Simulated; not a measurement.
Runs of the program on ZrO2. The structure is tetragonal, space group I4_1/amd (No. 141). Conventional cell: a = 4.015 Å, b = 4.015 Å, c = 10.692 Å, α = 90.00°, β = 90.00°, γ = 90.00°. Around Zr (site symmetry -4m2) lie 6 O at 2.07 to 2.16 Å. O (site symmetry 2mm) is surrounded by 3 Zr at 2.07 to 2.16 Å. Measurements of this composition are mostly on another form, of space group No. 14.

```csv
level,U,hubbard projectors,double counting,gap on the mesh (eV),pressure (GPa),relaxed volume (Å³/atom)
r2SCAN+U,Zr d U = 6 eV,ortho-atomic (the default),fll (the default),5.72,0.0,14.86
r2SCAN+U,Zr d U = 2 eV,ortho-atomic (the default),fll (the default),4.87,0.0,14.51
r2SCAN+U,Zr d U = 1 eV,ortho-atomic (the default),fll (the default),4.68,0.0,(b)
r2SCAN+U,Zr d U = 4 eV,ortho-atomic (the default),fll (the default),5.28,0.0,14.67
r2SCAN+U,Zr d U = 3 eV,ortho-atomic (the default),fll (the default),5.07,0.0,14.59
r2SCAN,-,-,-,(c),0.0,14.36
r2SCAN+U,Zr d U = 8 eV,ortho-atomic (the default),fll (the default),5.53,0.0,(a)
r2SCAN+U,Zr d U = 5 eV,ortho-atomic (the default),fll (the default),5.50,0.0,14.76
```

Alike in all rows: task relaxation of cell and atoms; potentials or basis built-in PAW; no spin polarisation; cell relaxed; k mesh 9 × 9 × 9; cutoff (eV) 500; smearing fermi-dirac 0.05 eV.

Estimate the missing entries.

(a) 15.06; (b) 14.43; (c) 4.50.

Caveats: odd divisions of the mesh miss points on the zone boundary, where band edges often lie, so the gap on the mesh can be too wide; the plane-wave basis is chosen anew once the cell has moved, so the energies of steps on either side of that aren't comparable; the PAW data sets come from PBE, with cores solved anew for the run's functional, which leaves a small shift of forces and pressure.

A k mesh can miss the band edges, and the runs leave out spin-orbit coupling on Zr.

Wall time of the runs with 6 atoms in the input: r2SCAN cell relaxation, 79 s; r2SCAN+U cell relaxation (7 runs), 1.8 to 2.7 min each. They ran on 2 threads of Arm Neoverse N1. Launch command: `dft run input.yaml --threads 2 --pin off --max-ram 5632MiB --backend cpu --events-out ev --progress --plain --runs-dir out`. The times give a sense of scale, and aren't a controlled comparison. The hosts were shared, and the program was a development build.
